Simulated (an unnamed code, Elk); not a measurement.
S L2,3-edge absorption of YbS

```xyz
2
Lattice="0.0000 2.8385 2.8385 2.8385 0.0000 2.8385 2.8385 2.8385 0.0000" Properties=species:S:1:pos:R:3 pbc="T T T"
Yb    2.8385    2.8385    2.8385
S     0.0000    0.0000    0.0000
```

Atom numbers follow the list: Yb1, S2.

The geometry is COD entry 1538573, unchecked; take it as a test cell.

Semilocal functionals without a Hubbard term describe localised f shells poorly; where the shell is localised, the real material differs.

Level of theory: Elk 11.2.3 with local patches, DFT, PBE, all-electron APW+lo, Dirac cores, scalar-relativistic bands with second-variational spin-orbit coupling.

Settings: a Γ-centred 9×9×9 k mesh, Fermi–Dirac smearing of 0.272 eV, R·Kmax = 8 on the mean sphere radius, lmax = 10, no spin polarisation; Elk's stock basis has no local orbital for empty d or f shells, so empty levels can lie too high; the unnamed code's LAPW agrees with Elk's plain run of this crystal in finding no gap (where the two part, Elk's levels and gaps are left out); Elk's second-variational spin–orbit coupling lacks p1/2 local orbitals, so p splittings of heavy atoms come out low, by 10 to 20 %.

The S 2p shell is put among the bands by a local orbital, and Im ε is summed over dipole transitions between independent particles: no core hole and no many-body shifts, Lorentzian width 0.27 eV, then smoothed by a Gaussian of σ = 0.45 eV. The mean is that of the xx, yy and zz components. Energies count from the threshold (the core level to the lowest empty state), 151 eV on the Kohn–Sham scale; measured edges lie higher. Transitions from the deeper spin–orbit partner start 1.3 eV higher, and overlap the range shown. Heights depend on the basis, and the smearing of the occupations adds weight just under the threshold. Peak positions grow less certain, by 1 to 2 eV, past some 12 eV over an onset, and fine ripples come from the finite k mesh.

Question: Where do the distinct peaks (prominence of 5 units or more within the range shown) of the orientation-averaged spectrum lie (height, with the largest as 100)?

Answer: 3.7 eV (82), 9.4 eV (46), 12.9 eV (100).

Question: Tabulate the spectrum, scaled to 100 at the maximum of the mean.

Answer: 
```csv
E − threshold (eV),mean
-1.4,5
-0.7,6
0.0,11
0.7,23
1.4,39
2.1,59
2.8,77
3.6,82
4.3,80
5.0,78
5.7,66
6.4,52
7.1,40
7.8,38
8.5,43
9.2,46
10.0,45
10.7,41
11.4,52
12.1,82
12.8,99
13.5,95
14.2,84
14.9,70
15.7,60
16.4,63
17.1,68
17.8,72
```

Wall-clock times with 2 atoms in the input: unnamed code, 28 s, on one thread (processor not recorded). The unnamed code was a development build.
